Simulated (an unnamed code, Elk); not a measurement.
## Band table of AgCl

```
CELL_PARAMETERS angstrom
0.00000 2.77315 2.74542
2.77315 0.00000 2.74542
2.77315 2.77315 0.00000
ATOMIC_POSITIONS crystal
Ag 0.50000 0.50000 0.50000
Cl 0.00000 0.00000 0.00000
```

Atoms are numbered in the order listed.

The cell is COD entry 9011666, as deposited and not checked against the literature; nothing was relaxed. The listed cell was then made from it by scaling, straining or moving an atom.

Method: DFT, PBE, all-electron APW+lo, Dirac cores, scalar-relativistic bands in Elk 11.2.3 with local patches.

The runs use a Γ-centred 9×9×9 k mesh, Fermi–Dirac smearing of 0.0136 eV, R·Kmax = 8 on the mean sphere radius, lmax = 10, no spin polarisation; local orbitals for empty d or f shells were added to the species files; the unnamed code's LAPW agrees with Elk's plain run of this crystal within 0.15 eV in the gap (where the two part, Elk's levels and gaps are left out).

Path points, in fractions of the reciprocal vectors: Γ (0.000, 0.000, 0.000), X (0.000, 0.500, 0.500), P (0.250, 0.750, 0.500), N (0.000, 0.500, 0.000), M (0.500, 0.500, 0.000), S (0.378, 0.622, 0.000), S0 (-0.378, 0.378, 0.000). Levels in eV from the valence-band top; bands 5 to 17, counted from the lowest band of the run. The gap is 0.88 eV, indirect from N (0, 0.5, 0) to Γ.

```
# k(1/Å) point b5 b6 b7 b8 b9 b10 b11 b12 b13 b14 b15 b16 b17
0.000 Γ -15.25 -2.52 -2.52 -2.49 -2.46 -2.46 -2.42 -2.39 -2.39 0.88 10.66 10.66 10.69
0.189 - -15.22 -3.29 -2.77 -2.74 -2.54 -2.45 -2.17 -2.14 -1.78 1.36 10.11 10.43 10.44
0.378 - -15.12 -4.06 -3.00 -2.97 -2.60 -2.42 -1.94 -1.92 -1.48 2.46 8.75 9.33 10.10
0.566 - -15.00 -4.54 -3.15 -3.10 -2.68 -2.37 -1.84 -1.82 -1.38 3.38 7.32 8.71 10.09
0.755 - -14.89 -4.67 -3.20 -3.15 -2.76 -2.32 -1.87 -1.86 -1.47 3.18 7.46 8.28 10.48
0.944 - -14.82 -4.54 -3.19 -3.13 -2.82 -2.29 -1.96 -1.96 -1.74 2.57 8.03 8.25 11.12
1.133 X -14.79 -4.42 -3.17 -3.11 -2.84 -2.28 -2.01 -2.01 -1.92 2.34 7.95 8.62 11.51
1.324 - -14.78 -4.39 -3.63 -3.43 -2.54 -2.06 -2.01 -1.99 -1.72 2.68 7.85 8.46 10.69
1.514 - -14.76 -4.28 -4.16 -3.80 -2.21 -2.02 -2.01 -1.97 -1.34 3.58 7.73 8.12 8.97
1.705 P -14.75 -4.36 -4.09 -4.09 -2.02 -2.02 -2.01 -2.01 -1.21 4.24 7.81 7.81 8.01
1.905 - -14.76 -4.57 -4.11 -4.09 -2.18 -2.11 -1.92 -1.64 -0.97 4.43 6.79 7.89 8.65
2.106 - -14.77 -4.95 -4.17 -4.15 -2.19 -2.13 -1.87 -1.04 -0.50 4.99 5.64 8.01 8.46
2.306 - -14.79 -5.24 -4.23 -4.22 -2.15 -2.13 -1.83 -0.39 -0.13 4.63 5.87 7.87 7.89
2.506 N -14.80 -5.35 -4.27 -4.23 -2.13 -2.13 -1.81 -0.06 0.00 4.18 6.56 7.52 7.62
2.703 - -14.84 -5.17 -4.19 -4.15 -2.17 -2.17 -1.87 -0.21 -0.15 4.03 6.68 7.78 7.89
2.900 - -14.96 -4.64 -3.94 -3.91 -2.26 -2.26 -1.99 -0.60 -0.56 3.40 7.26 8.53 8.65
3.097 - -15.11 -3.87 -3.56 -3.53 -2.38 -2.37 -2.13 -1.15 -1.13 2.39 8.37 9.59 9.71
3.294 - -15.21 -3.06 -3.03 -3.02 -2.48 -2.46 -2.25 -1.78 -1.78 1.37 9.73 10.49 10.55
3.490 Γ -15.25 -2.52 -2.52 -2.49 -2.46 -2.46 -2.42 -2.39 -2.39 0.88 10.66 10.66 10.69
3.681 - -15.22 -3.34 -2.77 -2.77 -2.51 -2.45 -2.13 -2.13 -1.79 1.38 10.11 10.39 10.39
3.872 - -15.12 -4.13 -3.01 -3.01 -2.58 -2.41 -1.90 -1.90 -1.47 2.53 8.88 9.30 10.04
4.063 - -14.99 -4.61 -3.15 -3.15 -2.66 -2.36 -1.80 -1.80 -1.37 3.48 7.40 8.66 10.03
4.253 - -14.88 -4.73 -3.20 -3.20 -2.75 -2.31 -1.84 -1.84 -1.45 3.24 7.54 8.23 10.44
4.444 - -14.80 -4.57 -3.18 -3.18 -2.81 -2.27 -1.95 -1.95 -1.72 2.58 7.97 8.35 11.10
4.635 M -14.78 -4.44 -3.16 -3.16 -2.83 -2.26 -2.01 -2.01 -1.91 2.33 7.89 8.72 11.51
4.766 - -14.78 -4.42 -3.42 -3.32 -2.69 -2.05 -2.02 -2.00 -1.86 2.48 7.84 8.64 11.21
4.896 - -14.77 -4.37 -3.85 -3.60 -2.52 -2.04 -1.96 -1.77 -1.62 2.91 7.63 8.45 10.53
5.027 S -14.76 -4.29 -4.27 -3.85 -2.38 -2.07 -1.91 -1.71 -1.14 3.51 7.22 8.19 9.77
5.262 - -14.77 -4.79 -4.21 -4.05 -2.25 -2.11 -1.89 -1.25 -0.64 4.38 6.20 8.10 8.80
5.496 - -14.79 -5.20 -4.24 -4.19 -2.17 -2.12 -1.84 -0.44 -0.23 4.75 5.70 7.88 8.04
5.730 - -14.80 -5.35 -4.27 -4.23 -2.13 -2.13 -1.81 -0.06 0.00 4.18 6.56 7.52 7.62
5.965 - -14.79 -5.20 -4.24 -4.19 -2.17 -2.12 -1.84 -0.44 -0.23 4.75 5.70 7.88 8.04
6.199 - -14.77 -4.79 -4.21 -4.05 -2.25 -2.11 -1.89 -1.25 -0.64 4.38 6.20 8.10 8.80
6.433 S0 -14.76 -4.29 -4.27 -3.85 -2.38 -2.07 -1.91 -1.71 -1.14 3.51 7.22 8.19 9.77
6.635 - -14.77 -4.74 -4.10 -4.10 -2.20 -2.14 -1.82 -1.67 -0.48 4.58 6.25 7.86 8.77
6.837 - -14.84 -4.86 -4.16 -3.85 -2.24 -2.14 -1.76 -1.68 -0.14 4.95 5.89 7.78 8.33
7.038 - -14.96 -4.58 -4.01 -3.54 -2.34 -2.20 -1.79 -1.76 -0.30 3.76 7.23 8.08 8.68
7.240 - -15.10 -3.95 -3.65 -3.19 -2.43 -2.32 -1.93 -1.89 -0.87 2.51 8.79 8.79 9.76
7.441 - -15.21 -3.14 -3.12 -2.82 -2.49 -2.43 -2.16 -2.07 -1.64 1.39 9.84 10.21 10.73
7.643 Γ -15.25 -2.52 -2.52 -2.49 -2.46 -2.46 -2.42 -2.39 -2.39 0.88 10.66 10.66 10.69
```

Wall-clock times with 2 atoms in the input: unnamed code, 11 s. They ran on one thread of various Arm Neoverse and Intel Xeon processors. The hosts were shared, so the times are rough. The unnamed code was a development build.
